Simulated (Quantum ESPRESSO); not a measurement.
The system is ScIn3.

```
CELL_PARAMETERS angstrom
4.46000 0.00000 0.00000
0.00000 4.46000 0.00000
0.00000 0.00000 4.46000
ATOMIC_POSITIONS crystal
In 0.50000 0.50000 0.00000
In 0.50000 0.00000 0.50000
In 0.00000 0.50000 0.50000
Sc 0.00000 0.00000 0.00000
```

| Item | Value |
| --- | --- |
| Program | Quantum ESPRESSO 7.5 |
| Task | single point |
| Functional | PBE |
| Potentials or basis | SSSP 1.3 efficiency PBE |
| Cutoff | 816 eV |
| Density cutoff | 5987 eV |
| k mesh | 6 × 6 × 6 |
| Occupations | fermi-dirac, width 0.05 eV |
| Spin | no spin polarisation |

On this cell: pressure 3.3 GPa; largest force zero by symmetry; band gap on the k mesh none (metal or under the smearing width).

The same run follows on a disturbed copy (atoms moved at random, drawn with an rms of 0.05 Å):

```xyz
4
Lattice="4.4600 0.0000 0.0000 0.0000 4.4600 0.0000 0.0000 0.0000 4.4600" Properties=species:S:1:pos:R:3 pbc="T T T"
In    2.2504    2.2018   -0.0511
In    2.2598    0.0068    2.2340
In   -0.0065    2.2792    2.2441
Sc   -0.0056   -0.0170    0.0763
```

Question: What does the disturbed cell give?

Answer: The energy (extrapolated to zero smearing) moves by +8.0 meV/atom; pressure 3.4 GPa; largest force 0.389 eV/Å; band gap on the k mesh none (metal or under the smearing width).

Forces in eV/Å, atoms in the order of the input:
```
In  -0.145  0.058  0.279
In  -0.180  0.024  0.040
In   0.163 -0.223  0.006
Sc   0.162  0.140 -0.325
```

Stress tensor (GPa, compression positive):
```
 3.39 -0.04 -0.10
-0.04  3.41 -0.08
-0.10 -0.08  3.51
```

Run times: of two timed runs behind this (PBE single point; inputs of 4 atoms), the shorter took 78 s of wall time and the longer 6.3 min, on one thread of Arm Neoverse V1. Launch command of the longer: `OMP_NUM_THREADS=1 pw.x -in pw.in > pw.out`. The hosts were shared with other jobs, which can slow a run.
